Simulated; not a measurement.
Runs of the program on In2Se3. The typed cell holds 5 atoms: a = 3.975 Å, b = 3.976 Å, c = 9.864 Å, α = 89.81°, β = 89.90°, γ = 60.03°. The cell comes from a database or a generator and needn't be the stable form of this composition.

```tsv
task	level	cell	cutoff (eV)	points for each segment of the path	gap on the mesh (eV)	pressure (GPa)	relaxed volume (Å³/atom)	largest force (eV/Å)
band structure	PBEsol	as given	420	14	0.17	-1.0	-	0.13
band structure	r2SCAN	as given	500	14	0.52	(a)	-	(c)
band structure	LDA	as given	420	14	none	(b)	-	0.14
relaxation of cell and atoms	PBEsol	relaxed	420	-	none	0.0	25.62	-
relaxation of cell and atoms	r2SCAN	relaxed	500	-	0.52	0.0	26.98	0.01
```

Alike in all rows: potentials or basis built-in PAW; no spin polarisation; k mesh 8 × 8 × 3; smearing fermi-dirac 0.05 eV.

**Question.** Estimate the missing entries.

**Answer.** (a) -0.1; (b) -2.7; (c) 0.02.

Caveats: the PAW data sets come from PBE, with cores solved anew for the run's functional, which leaves a small shift of forces and pressure; spin-orbit coupling is left out, which moves the levels of the heavy elements (some runs); the plane-wave basis is chosen anew once the cell has moved, so the energies of steps on either side of that aren't comparable (some runs); odd divisions of the mesh miss points on the zone boundary, where band edges often lie, so the gap on the mesh can be too wide (some runs).

A k mesh can miss the band edges, and the runs leave out spin-orbit coupling on In, Se.

A gap of «none» marks a metal or a gap under the smearing width.

Runs at the PBE level aren't shown here.

Wall time of the runs with 5 atoms in the input: PBEsol band structure, 34 s; LDA band structure, 42 s; r2SCAN band structure, 80 s; r2SCAN cell relaxation, 2.8 min; PBEsol cell relaxation, 3.1 min. They ran on one thread of Intel Xeon at 2.3 GHz. Launch command: `dft run input.yaml --threads 1 --pin off --max-ram 3584MiB --backend cpu --events-out ev --progress --plain --runs-dir out`. This isn't a like-for-like benchmark. The hosts were shared with other jobs. The program was a development build.
